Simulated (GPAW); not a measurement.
GdTl in GPAW: convergence with convergence criteria

GdTl:

```
Tl Gd
1.0
     3.81356    0.00000    0.00000
     0.00000    3.81356    0.00000
     0.00000    0.00000    3.81356
Tl Gd
1 1
Direct
  0.50000 0.50000 0.50000
  0.00000 0.00000 0.00000
```

The cell comes from a database or a generator and needn't be the stable form of this composition.

* Program: GPAW 26.7.0
* Task: convergence study
* Functional: r2SCAN
* Potentials or basis: GPAW PAW data sets (gpaw-data 1.2.1)
* Cutoff: 800 eV
* Basis: pw
* k mesh: 5 × 5 × 5
* Occupations: fermi-dirac, width 0.05 eV
* Spin: collinear spin, ferromagnetic start
* Starting moments: [0.0, 7.0] μB

These are the settings of the first run; the series varies convergence criteria, with any setting tied to it.

Hardware: 1 thread of Arm Neoverse V2, on a shared host.

| convergence criteria | energy less the tightest run, at zero smearing (meV/atom) | SCF cycles | CPU time (s) | peak memory (GiB) |
| --- | --- | --- | --- | --- |
| density=0.001 energy=0.01 eigenstates=0.0001 | -0.01 | 16 | 97 | 1.1 |
| default | 0.00 | 18 | 110 | 1.1 |
| density=1e-05 energy=1e-05 | 0.00 | 19 | 110 | 1.1 |
| density=1e-05 forces=0.0001 | 0.00 | 20 | 120 | 1.1 |
| density=1e-06 energy=1e-06 eigenstates=1e-10 | 0.00 | 21 | 130 | 1.1 |

Against the tightest run, the energy stays within 1 meV/atom from density=0.001 energy=0.01 eigenstates=0.0001 on. The tightest run that finished is the yardstick and may itself not be fully converged.

Caveat, for the tightest run too: one-centre terms of the f shell are cut off; without U or exact exchange the f levels are misplaced, which can shift volumes. Spin-orbit coupling is left out, which matters for the levels of Gd, Tl.
